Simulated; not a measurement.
NaHg2, DFT, PBEsol, all-electron PAW with datasets made for the crystal, scalar-relativistic, run on 1 thread of Arm Neoverse V1 on a shared host.

The cell is COD entry 2310236, as deposited and not checked against the literature; nothing was relaxed. The listed cell was then made from it by scaling, straining or moving an atom.

Command: `dft run input.yaml --threads 1 --pin off --max-ram 4096MiB --backend cpu --events-out ev --progress --plain --runs-dir out`

```yaml
crystal:
  lattice:
    - [5.0289992398, 0.0, 0.0]
    - [-2.5144996199, 4.3552410973, 0.0]
    - [0.0, 0.0, 3.165792]
  atoms:
    - { symbol: Na, position: [0.0, 0.0, 0.0] }
    - { symbol: Hg, position: [0.3333333333, 0.6666666667, 0.5] }
    - { symbol: Hg, position: [0.6666666667, 0.3333333333, 0.5] }
kpoints:
  mp_grid: { grid: [8, 8, 10] }
scf:
  occupations: { method: fermi_dirac, width: 0.05 }
hamiltonian:
  xc: pbesol
  pseudopotentials: { kind: all_electron, datasets: crystal }
output:
  forces: true
  stress: true
  eigenvalues: true
  efg: { contact_densities: true }
```

Problem. How large is the problem that the program sets up?

Solution. 60 irreducible k-points, 645 plane waves at Γ, 21 bands.

Problem. About how long does it take, and how much memory does it use?

Solution. 12 s of wall time for 9 SCF iterations, with a peak of 0.49 GiB. Times on shared machines scatter by tens of per cent.

Problem. And the same cell and mesh by PAW (frozen-core files), asked for forces, stress, eigenvalues, efg, on the same hardware?

Solution. 7.9 s, peak memory 0.42 GiB.
